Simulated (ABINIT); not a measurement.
Crystal: LaMg.

```
La Mg
1.0
     3.96500    0.00000    0.00000
     0.00000    3.96500    0.00000
     0.00000    0.00000    3.96500
La Mg
1 1
Cartesian
  1.9825 1.9825 1.9825
  0.0000 0.0000 0.0000
```

- Program: ABINIT 10.8.3 (patched build)
- Task: single point
- Functional: PBE
- Potentials or basis: JTH PAW PBE v2.0
- Cutoff: 544 eV
- k mesh: 7 × 7 × 7
- Occupations: fermi-dirac, width 0.05 eV
- Spin: no spin polarisation

On this cell: pressure 0.2 GPa; largest force zero by symmetry; band gap on the k mesh none (metal or under the smearing width).

The same run follows on a disturbed copy (atoms moved at random, drawn with an rms of 0.05 Å):

```
La Mg
1.0
     3.96500    0.00000    0.00000
     0.00000    3.96500    0.00000
     0.00000    0.00000    3.96500
La Mg
1 1
Direct
  0.50984 0.48772 0.51281
  0.00211 0.00095 0.01479
```

Task: What changes?

Result: The energy (extrapolated to zero smearing) moves by +2.7 meV/atom; pressure 0.2 GPa; largest force 0.179 eV/Å; band gap on the k mesh none (metal or under the smearing width).

Forces in eV/Å, atoms in the order of the input:
```
La  -0.090  0.153  0.025
Mg   0.090 -0.153 -0.025
```

Run times: of two timed runs behind this (PBE single point; inputs of 2 atoms), the shorter needed 27 s of wall time and the longer 3.3 min, on one thread of Arm Neoverse V1. Launch command: `abinit run.abi > log 2>&1`. The hosts were shared with other jobs, which can slow a run.
